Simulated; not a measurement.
The geometry is COD entry 1531830, unchecked; take it as a test cell.

A run of the program printed the following.

```
Ti: projections on atomic orbitals take those of the free atom 1s2 2s2 2p6 3s2 3p6 3d2 4s2, of charge +0.00 (hamiltonian.pseudopotentials.projection_atoms)
Sb: projections on atomic orbitals take those of the free atom 1s2 2s2 2p6 3s2 3p6 3d10 4s2 4p6 4d10 5s2 5p3, of charge +0.00 (hamiltonian.pseudopotentials.projection_atoms)
LAPW: plane waves up to 7.785 Å⁻¹, error target 1.0e-3 eV per atom; small_component_spin mean_spin; Ti in spheres of 1.391 Å, 12 of its electrons in bands, Dirac shells []; Sb in spheres of 1.452 Å, 23 of its electrons in bands, Dirac shells []
Engine: dft
Pseudopotentials: kind: all_electron
Pseudopotential: Ti, LAPW, valence charge 12, Koelling and Harmon's equation, gaussian nucleus
Pseudopotential: Sb, LAPW, valence charge 23, Koelling and Harmon's equation, gaussian nucleus
Functional definition: PBE
  parameter kappa = 0.804
  parameter beta = 0.06672455060314922
  exchange = pbe_x(kappa = kappa, mu = beta*pi^2/3)
  correlation = pbe_c(beta = beta)
Crystal: 4 atoms, lattice volume = 91.623 Å³
Basis set: ecut = 230.9112637166751 eV, 735 PW (Γ), exchange–correlation at level 2
Bands: 42, of which v1, the nominal top of the filled ones, is band 35 counted from 1 (34 counted from 0)
Symmetry: 24 space group operations
Space group: P63/mmc (ITA 194), of the structure as read, at distance tolerance 4.5e-5 Å
k-points: 76 of 1008
Non-local potential: Ti, projectors of the file, none
Non-local potential: Sb, projectors of the file, none
Initial density: superposition of atomic densities (chi_scale 0.1, normalization cell, long waves kept (reshape's long-wave potential 0.00 eV rms))
Initial wavefunctions: plane waves of lowest kinetic energy (no species holds an atomic orbital)
Functional: x = pbe(κ = 0.804, μ = 0.2195149727645171), c = pbe(β = 0.06672455060314922)
iter 1 solved again at ethr=8.06e-4 eV; its pass at ethr=1.00e-1 eV (dr2=5.64e-1 eV) is discarded
SCF iter   1: F=—  HF=-399205.213789 eV  |F-HF|=—  |Δ(HF+E_count)|=         —  Δρ=2.13e-2  dr2=5.70e-1  ethr=8.06e-4  ⟨swp⟩=2.3  Hψ=20843  notcnv=0
preconditioner: auto → Kerker (q_TF=auto, 2.609 Å⁻¹)  [metal: Δε(μ)=0.002 eV  Ē_g=5.308 eV  σ=0.080 eV  W_gap=0.01  n_scr=22 (ndim 8)  ℏωp=16.5 eV  f_vac=0.000  D(μ)=3.04/eV (n_scr^D=22)]
SCF iter   2: F=—  HF=-399205.041267 eV  |F-HF|=—  |Δ(HF+E_count)|=   1.73e-1  Δρ=1.44e-2  dr2=3.87e-1  ethr=8.06e-4  ⟨swp⟩=2.7  Hψ=10054  notcnv=0
SCF iter   3: F=—  HF=-399204.989025 eV  |F-HF|=—  |Δ(HF+E_count)|=   5.22e-2  Δρ=1.10e-2  dr2=1.71e-1  ethr=5.54e-4  ⟨swp⟩=2.5  Hψ=10022  notcnv=0
SCF iter   4: F=—  HF=-399204.942432 eV  |F-HF|=—  |Δ(HF+E_count)|=   4.66e-2  Δρ=4.89e-3  dr2=4.52e-2  ethr=2.44e-4  ⟨swp⟩=2.0  Hψ=9651  notcnv=0
SCF iter   5: F=—  HF=-399204.934028 eV  |F-HF|=—  |Δ(HF+E_count)|=         —  Δρ=1.75e-3  dr2=5.69e-3  ethr=6.46e-5  ⟨swp⟩=2.1  Hψ=9623  notcnv=0
the basis was enlarged: its passes take 334.1 KiB over the memory plan, 1 of 1 planned eigensolver slots
SCF iter   6: F=—  HF=-399204.933147 eV  |F-HF|=—  |Δ(HF+E_count)|=   8.81e-4  Δρ=7.82e-4  dr2=7.24e-4  ethr=8.13e-6  ⟨swp⟩=2.0  Hψ=9620  notcnv=0
SCF iter   7: F=—  HF=-399204.933492 eV  |F-HF|=—  |Δ(HF+E_count)|=   3.45e-4  Δρ=2.35e-4  dr2=8.10e-5  ethr=1.03e-6  ⟨swp⟩=3.0  Hψ=9793  notcnv=0
iter 8 solved again at ethr=8.74e-9 eV; its pass at ethr=1.16e-7 eV (dr2=6.12e-6 eV) is discarded
SCF iter   8: F=—  HF=-399204.933537 eV  |F-HF|=—  |Δ(HF+E_count)|=   4.43e-5  Δρ=5.96e-5  dr2=6.11e-6  ethr=8.74e-9  ⟨swp⟩=2.0  Hψ=16836  notcnv=0
SCF iter   9: F=—  HF=-399204.933535 eV  |F-HF|=—  |Δ(HF+E_count)|=   1.22e-6  Δρ=2.15e-5  dr2=6.00e-7  ethr=8.73e-9  ⟨swp⟩=3.0  Hψ=9830  notcnv=0
SCF iter  10: F=-399204.933535 eV  HF=-399204.933535 eV  |F-HF|=7.81e-8  |Δ(HF+E_count)|=   4.72e-8  Δρ=8.04e-6  dr2=9.17e-8  ethr=8.58e-10  ⟨swp⟩=2.1  Hψ=9632  notcnv=0
SCF 1 converged in 10 iterations: F = -399204.933535 eV  dr2 = 9.17e-8
NSCF: frozen V_eff on 65 k-points
SCF converged after 10 iterations
Free energy (F): -399204.933535 eV
Harris-Foulkes:  -399204.933535 eV  (|F-HF|=7.81e-8)
Internal energy: -399204.856664 eV  (E = F + TS)
E sigma→0 (E₀):  -399204.895100 eV
Entropy (-TS):   -0.076871 eV (-19.218 meV/atom)
Fermi energy:    13.647165 eV
--- Per-component energies (eV) ---
  E_band       = -2059.954880
  E_kinetic    = 418653.978879
  E_xc         = -11584.959234
  E_electrostatic = -806273.876309  (all electrons and nuclei)
  E_smearing   = -0.076871  (= −TS)
  E_closure    = 0.000000  (closes the sum)
  E_atoms      = -399181.371063  (free atoms, spherical and without spin; not in F)
  Σ components = -399204.933535   (vs F -399204.933535, Δ=0.00e0)
  Basis errors (estimates in eV, not in F): energy 2.9e-4 per atom: plane waves 2.5e-4 (1.4e-4 summed), levels above the bands 2.6e-17, relativity 1.2e-8, radial functions 4.7e-5, core shells 7.8e-8; eigenvalues (radial functions only) 1.5e-6; not estimated: angular momenta, meshes, grids; target (lapw.basis_error) 1.0e-3; muffin-tin radii Ti 1.391 Å, Sb 1.452 Å
--- Forces (eV/Å), atoms counted from 1 ---
  atom   1  Ti    -0.00000000    -0.00000000     0.00000000
  atom   2  Ti     0.00000000     0.00000000    -0.00000000
  atom   3  Sb     0.00000000    -0.00000000     0.00000000
  atom   4  Sb    -0.00000000     0.00000000     0.00000000
  max |Σ_I F_I| component: 2.31e-18 eV/Å
--- Stress (GPa, compression-positive) ---
       -2.537134      -0.000000       0.000000
        0.000000      -2.537134       0.000000
        0.000000       0.000000      -2.576664
  P = ⅓ Tr σ = -2.5503 GPa (-25.503 kbar)
--- Band table (eV; the first three rows and the last of 76) ---
  k-point 0: bands = ["-130.1907", "-130.1907", "-83.1741", "-83.1740", "-83.1546", "-83.1546", "-83.1546", "-83.1546", "-43.7930", "-43.7771", "-20.1372", "-20.1372", "-20.1186", "-20.1186", "-19.9942", "-19.8176", "-15.0114", "-15.0114", "-14.9905", "-14.9905", "-14.9844", "-14.9801", "-14.9776", "-14.9776", "-14.9690", "-14.9690", "2.5070", "4.7461", "8.4319", "11.1519", "11.1519", "12.5908", "13.3933", "13.3933", "13.6312", "13.6312", "14.5521", "14.5521", "14.8720", "14.8720", "15.2890", "16.3328"]
  k-point 1: bands = ["-130.1907", "-130.1907", "-83.1741", "-83.1740", "-83.1546", "-83.1546", "-83.1546", "-83.1546", "-43.7922", "-43.7779", "-20.1363", "-20.1363", "-20.1195", "-20.1195", "-19.9856", "-19.8265", "-15.0104", "-15.0104", "-14.9916", "-14.9916", "-14.9841", "-14.9803", "-14.9772", "-14.9772", "-14.9694", "-14.9694", "2.5782", "4.5412", "8.7468", "11.2191", "11.2191", "12.5675", "13.2888", "13.2888", "13.4402", "13.4402", "14.4852", "14.4852", "14.9427", "15.2555", "15.2555", "15.9950"]
  k-point 2: bands = ["-130.1907", "-130.1907", "-83.1741", "-83.1740", "-83.1546", "-83.1546", "-83.1546", "-83.1546", "-43.7900", "-43.7801", "-20.1337", "-20.1337", "-20.1221", "-20.1221", "-19.9613", "-19.8512", "-15.0075", "-15.0075", "-14.9945", "-14.9945", "-14.9835", "-14.9809", "-14.9760", "-14.9760", "-14.9706", "-14.9706", "2.7887", "4.0807", "9.5285", "11.4187", "11.4187", "12.3189", "12.7190", "12.7190", "13.5758", "13.5758", "14.2927", "14.2927", "14.4329", "15.4046", "15.9587", "15.9587"]
  k-point 75: bands = ["-130.1907", "-130.1907", "-83.1740", "-83.1740", "-83.1546", "-83.1546", "-83.1546", "-83.1546", "-43.7860", "-43.7825", "-20.1400", "-20.1400", "-20.1341", "-20.1341", "-19.9256", "-19.8873", "-15.0051", "-15.0012", "-15.0012", "-14.9999", "-14.9765", "-14.9765", "-14.9706", "-14.9706", "-14.9688", "-14.9667", "4.6243", "4.6243", "9.5246", "9.5246", "9.8253", "10.3707", "11.7508", "11.7508", "13.9248", "13.9248", "14.0489", "14.3197", "14.8886", "14.8886", "15.0357", "15.0357"]
--- Löwdin populations: 4 sites ---
  site symbol       q [e]
     0     Ti     21.4595
     1     Ti     21.4595
     2     Sb     51.4269
     3     Sb     51.4269
  spilling = 0.001556 (of n_electrons = 146.000000)
```

The cell and starting positions:

```
CELL_PARAMETERS angstrom
4.10330 0.00000 0.00000
-2.05165 3.55356 0.00000
0.00000 0.00000 6.28360
ATOMIC_POSITIONS crystal
Ti 0.00000 0.00000 0.00000
Ti 0.00000 0.00000 0.50000
Sb 0.33333 0.66667 0.25000
Sb 0.66667 0.33333 0.75000
```

Parts of the input that the log doesn't repeat:

```yaml
  band_path:
    path:
      - [0.0, 0.0, 0.0]
      - [0.5, 0.0, 0.0]
      - [0.3333333333, 0.3333333333, 0.0]
      - [0.0, 0.0, 0.0]
      - [0.0, 0.0, 0.5]
      - [0.5, 0.0, 0.5]
      - [0.3333333333, 0.3333333333, 0.5]
      - [0.0, 0.0, 0.5]
      - [0.5, 0.0, 0.5]
    npoints: 8
output:
  forces: true
  stress: true
  eigenvalues: true
  fatbands: true
  populations: true
  dos: { projected: true, de: 0.2, e_range: [-14, 8] }
```

Q: Write the input that produced this log.

A: 
```yaml
crystal:
  lattice:
    - [4.1032991169, 0.0, 0.0]
    - [-2.0516495585, 3.5535612746, 0.0]
    - [0.0, 0.0, 6.2836]
  atoms:
    - { symbol: Ti, position: [0.0, 0.0, 0.0] }
    - { symbol: Ti, position: [0.0, 0.0, 0.5] }
    - { symbol: Sb, position: [0.3333333333, 0.6666666667, 0.25] }
    - { symbol: Sb, position: [0.6666666667, 0.3333333333, 0.75] }
kpoints:
  mp_grid: { grid: [12, 12, 7] }
  band_path:
    path:
      - [0.0, 0.0, 0.0]
      - [0.5, 0.0, 0.0]
      - [0.3333333333, 0.3333333333, 0.0]
      - [0.0, 0.0, 0.0]
      - [0.0, 0.0, 0.5]
      - [0.5, 0.0, 0.5]
      - [0.3333333333, 0.3333333333, 0.5]
      - [0.0, 0.0, 0.5]
      - [0.5, 0.0, 0.5]
    npoints: 8
scf:
  occupations: { method: fermi_dirac, width: 0.08 }
hamiltonian:
  xc: pbe
  pseudopotentials: { kind: all_electron, lapw: { basis_error: 0.001 } }
output:
  forces: true
  stress: true
  eigenvalues: true
  fatbands: true
  populations: true
  dos: { projected: true, de: 0.2, e_range: [-14, 8] }
```
This is the input that was run; digits and keys that the log doesn't show could differ in an equivalent one.

Time and hardware: the run behind this (4 atoms in its input) took 20 min on one thread (processor not recorded). The program was a development build.
